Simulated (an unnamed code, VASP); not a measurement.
# Si53PtN72 (Pt_Si) in two plane-wave programs, part 2 of 2

Wanted: the spread between two codes on one cell, functional and k mesh. Of the first pair: The structure shown is the start of the unnamed-code relaxation below; VASP solves that cell, so the two are compared at the walk's first step.

VASP 6.6.1 and the unnamed code.

So far. Step 3 (VASP: single point, PBEsol, start cell, pair 1): The run ends at a pressure of 2.75 GPa, with forces up to 8.7 eV/Å.

### 4. Differences

Known differences besides the potentials themselves: VASP starts from the moments at which the unnamed code ended; fixed occupations in the unnamed code, narrow Gaussian smearing in VASP; the cutoff is 420 eV in the unnamed code and 520 eV in VASP (PREC = Accurate, projectors in real space); the unnamed code makes its cores anew for this functional, VASP keeps those of its PBE data sets. Total energies have different zeros and are not compared.

Forces on 8 of the 126 atoms, those with the largest forces and the largest differences (eV/Å; atoms numbered as in POSCAR):

```
 atom         unnamed x, y, z            VASP x, y, z
 Si21  -2.949, -1.671, -0.796  -2.976, -1.693, -0.792
 Si40    0.216, 1.841, -2.436    0.207, 1.841, -2.449
 Si42   -0.650, -1.790, 3.153   -0.640, -1.801, 3.152
  N79   4.756, -3.411, -0.281   4.898, -3.539, -0.293
  N84  -6.185, -3.862, -1.708  -6.356, -3.983, -1.725
  N88   -0.574, 5.674, -4.949   -0.579, 5.748, -4.995
 N112    -0.436, 2.881, 8.083    -0.438, 2.930, 8.133
Pt126   2.494, -0.324, -0.450   2.529, -0.177, -0.421
```

The forces differ by 20 meV/Å r.m.s., which is 1.5 % of the r.m.s. force of 1.330 eV/Å (both taken over all components). Moments aren't recorded for both runs of this pair, so they may hold unlike magnetic states. The cell carries a charge of +1 e against a uniform background, so its pressure also hangs on how the neutralising background is counted, and in a defect's cell a gap may be the spacing between its levels.

### 5. The unnamed code: relaxation, PBEsol

This run makes the geometry at which the two programs are then compared.

The structure compared here is the end of the unnamed-code relaxation.

This is the run of step 2 again, met here at its other cell.

### 6. VASP: single point, PBEsol, relaxed atoms in a fixed cell, pair 2

The same cell, functional and mesh now go to VASP, with its own data sets.

The input, INCAR:

```
SYSTEM = Si53PtN72
PREC = Accurate
ENCUT = 520
EDIFF = 1E-06
NELM = 200
ISMEAR = 0
SIGMA = 0.01
LREAL = Auto
ALGO = Normal
GGA = PS
NELECT = 581
NBANDS = 384
ISPIN = 2
MAGMOM = 0 0 0 0 0 0 0 0 -0 0 0 0 0 0 -0 0 -0 -0 0 0 0 0 0 0 -0 -0 0 -0 0 0 0 -0 0 -0 -0 0 0 0 0 0 0 0 -0 -0 0 0 0 0 0 -0 0 -0 -0 0 0 0 0 0 0 0 -0 0 0 -0 0 0 0 0 0 0.02 0 0 -0 0 -0 0 0 0 0.06 -0 0.01 0 -0 0.08 0 0 0 0.08 0 0 -0 0 0.02 0 0 0 0 0 0 0.01 0 0 0 0 0.01 -0 -0 0 -0 0 0 0.08 0 0 -0 0 0 0.02 0 0 0 0 -0 0 0 0.21
LASPH = .TRUE.
LMAXMIX = 4
LORBIT = 11
LWAVE = .FALSE.
LCHARG = .FALSE.
ISIF = 2
ISYM = 0
NUPDOWN = 1
GGA_COMPAT = .FALSE.
NCORE = 4
```

The input, POSCAR:

```
Si53PtN72
1.0
   11.4366858800      6.6029736700      0.0000000000
  -11.4366858800      6.6029736700      0.0000000000
    0.0000000000      0.0000000000      8.7307673400
Si N Pt
53 72 1
Direct
    0.0191096634      0.8046362934      0.2490514292
    0.3521232328      0.4776405596      0.2481032950
[... 7 atom lines left out ...]
    0.1937540197      0.2135048523      0.2502679114
[... 3 atom lines left out ...]
    0.4539283534      0.3149711827      0.2493176427
[... 7 atom lines left out ...]
    0.5541911695      0.6976193562      0.4153324983
[... 1 atom line left out ...]
    0.1413276184      0.4524423891      0.4164255455
[... 2 atom lines left out ...]
    0.1783254138      0.1958480745      0.5832404954
    0.5279680410      0.8836247192      0.5833256244
[... 1 atom line left out ...]
    0.1197607783      0.6454407101      0.5833366766
    0.4564399401      0.3042802859      0.5832089907
[... 2 atom lines left out ...]
    0.6448292691      0.5298668267      0.4145860056
    0.9785459363      0.1932636923      0.4158853559
[... 1 atom line left out ...]
    0.3521286025      0.4777439556      0.9185911646
[... 2 atom lines left out ...]
    0.5541947081      0.6976760320      0.7513785887
[... 1 atom line left out ...]
    0.1413115630      0.4524669467      0.7502997250
[... 2 atom lines left out ...]
    0.1937653726      0.2135314770      0.9162492166
[... 3 atom lines left out ...]
    0.4539253214      0.3149979338      0.9171457744
[... 2 atom lines left out ...]
    0.6448312666      0.5298588831      0.7519581936
    0.9785580504      0.1932589533      0.7506630479
[... 1 atom line left out ...]
    0.3343500359      0.3365887646      0.2545931373
[... 4 atom lines left out ...]
    0.2109363180      0.4533176298      0.2483505386
[... 3 atom lines left out ...]
    0.4236608477      0.5514621092      0.0833758917
[... 5 atom lines left out ...]
    0.5510130700      0.7652068936      0.2473500744
[... 5 atom lines left out ...]
    0.5742586663      0.4555553596      0.2497799862
[... 2 atom lines left out ...]
    0.3250693663      0.3049209533      0.5830675059
[... 1 atom line left out ...]
    0.0004750420      0.3337810352      0.4168118456
[... 1 atom line left out ...]
    0.6690505006      0.6700905045      0.4179876120
    0.2119628654      0.4456871776      0.5833949205
[... 3 atom lines left out ...]
    0.4248618180      0.5673467559      0.4031120632
[... 1 atom line left out ...]
    0.1243650313      0.5752422247      0.4173189737
    0.4623208189      0.2433659117      0.4135594319
[... 1 atom line left out ...]
    0.2018624619      0.0793489568      0.5832689901
    0.5514234971      0.7655535739      0.5833254136
[... 1 atom line left out ...]
    0.1161622273      0.2052904109      0.4152923739
[... 3 atom lines left out ...]
    0.5582178386      0.4573457468      0.5832784310
[... 2 atom lines left out ...]
    0.3343596308      0.3366729567      0.9117991105
[... 1 atom line left out ...]
    0.0004765979      0.3337693408      0.7497700231
[... 1 atom line left out ...]
    0.6690152354      0.6700813721      0.7485735386
    0.2109184511      0.4533366791      0.9183658763
[... 3 atom lines left out ...]
    0.4247279776      0.5676260456      0.7636844556
[... 1 atom line left out ...]
    0.1243049615      0.5752373448      0.7493664569
    0.4622880897      0.2433855922      0.7528923216
[... 2 atom lines left out ...]
    0.5511747258      0.7653258122      0.9193876787
[... 1 atom line left out ...]
    0.1161828054      0.2052886318      0.7512088217
[... 3 atom lines left out ...]
    0.5742638305      0.4555522908      0.9167525590
[... 1 atom line left out ...]
    0.3720651640      0.4627622773      0.5835171215
```

The input, KPOINTS:

```
Points of the shifted mesh
1
Reciprocal
 0.2500000000  0.2500000000  0.2500000000 1
```

The projector-augmented-wave data sets are Si, N and Pt (PBE family, release 64).

On the command line:

```console
$ mpirun -np 16 vasp_std
```

Numbers of over 12 decimals in the logs are rounded to 6 here.

The program printed:

```text
[banner, memory and clock lines left out]
running   16 mpi-ranks, on    1 nodes
[...]
[... a notice as in an earlier step ...]

 LDA part: xc-table for (Slater+PW92), standard interpolation
 POSCAR, INCAR and KPOINTS ok, starting setup
[...]
entering main loop
       N       E                     dE             d eps       ncg     rms          rms(c)
DAV:   1     0.276220222863E+04    0.27622E+04   -0.28723E+05  1544   0.140E+03
DAV:   2    -0.951298298549E+03   -0.37135E+04   -0.35635E+04  1872   0.302E+02
DAV:   3    -0.122372975801E+04   -0.27243E+03   -0.27013E+03  1856   0.839E+01
DAV:   4    -0.123003002565E+04   -0.63003E+01   -0.62719E+01  1920   0.130E+01
DAV:   5    -0.123019467691E+04   -0.16465E+00   -0.16435E+00  1872   0.204E+00BRMIX: very serious problems
 the old and the new charge density differ
 old charge density:   582.00000 new  581.00000
    0.924E+01
DAV:   6    -0.108833311016E+04    0.14186E+03   -0.55335E+02  1792   0.342E+01    0.505E+01
DAV:   7    -0.108571601045E+04    0.26171E+01   -0.60822E+01  1768   0.182E+01    0.230E+01
DAV:   8    -0.108377337103E+04    0.19426E+01   -0.65107E+00  1824   0.722E+00    0.131E+01
DAV:   9    -0.108348569495E+04    0.28768E+00   -0.12015E+00  1808   0.225E+00    0.554E+00
[...]
DAV:  19    -0.108345539572E+04   -0.50539E-05   -0.42170E-06  1448   0.316E-03    0.338E-03
DAV:  20    -0.108345539673E+04   -0.10071E-05   -0.10428E-06  1312   0.167E-03    0.201E-03
DAV:  21    -0.108345539683E+04   -0.96261E-07   -0.24912E-07  1112   0.786E-04
   1 F= -.10834554E+04 E0= -.10834554E+04  d E =-.226764E-17  mag=     1.0000
```

Parts of OUTCAR (step 6):

```text
 magnetization (x)
# of ion       s       p       d       tot
------------------------------------------
    1        0.000   0.000   0.000   0.000
    2        0.001   0.001   0.000   0.002
    3        0.000   0.000   0.000   0.000
    4       -0.000   0.000   0.000   0.000
    5       -0.000  -0.000   0.000  -0.000
    6       -0.000   0.000   0.000   0.000
[...]
124        0.000   0.001   0.000   0.001
  125        0.000   0.000   0.000   0.000
  126        0.001   0.068   0.277   0.346
--------------------------------------------------
tot          0.020   0.495   0.277   0.792
```

The run ends at a pressure of -0.01 GPa, with forces up to 0.100 eV/Å.

### 7. Differences

What differs besides the data sets and the points named for the pairs above, as far as they apply: site moments are counted in spheres of each program's own size. Total energies have different zeros and are not compared.

The two programs side by side:

```
                             quantity  unnamed  VASP  difference
total moment, fixed by the input (μB)    1.00  1.00        0.00
                 moment on Pt126 (μB)    0.21  0.35       -0.13
                   moment on N88 (μB)    0.08  0.08        0.00
                   moment on N84 (μB)    0.08  0.08        0.00
                  moment on N112 (μB)    0.08  0.08        0.00
                   moment on N79 (μB)    0.06  0.06        0.00
```

The largest component of a force difference here is 78 meV/Å. The cell carries a charge of +1 e against a uniform background, so its pressure also hangs on how the neutralising background is counted, and in a defect's cell a gap may be the spacing between its levels.

### 8. Outcome

| Quantity | Value |
| --- | --- |
| r.m.s. force difference (single point, PBEsol, start cell, pair 1) | 1.5 % of the r.m.s. force |
| difference in moment on Pt126 (single point, PBEsol, relaxed atoms in a fixed cell, pair 2) | -0.13 μB |
| r.m.s. force difference (single point, PBEsol, relaxed atoms in a fixed cell, pair 2) | 7.1 meV/Å |

What this shows: The r.m.s. force difference is 7.1 meV/Å (single point, PBEsol, relaxed atoms in a fixed cell, pair 2), within the 12 meV/Å picked in this series as the mark of a large difference. The data sets hold unlike numbers of valence electrons (589 in the unnamed code and 581 in VASP), so part of the differences may come from the potentials. How closely two codes agree says nothing of how well the functional describes the real material.

[Lines on the potential files, build, host, timing and source positions are cut from VASP's logs without a mark.]

[Logs are printed without paths, hosts, clocks, repeated set-up lines and the standing remarks that a program may print on its own settings, such as how far it seeks lower states.]

[Hosts, paths, dates, database ids (printed as entryN), source tags and the programs' standing remarks are cut or masked in the printed files.]

[VASP runs that did not converge can be left out without a line of their own.]
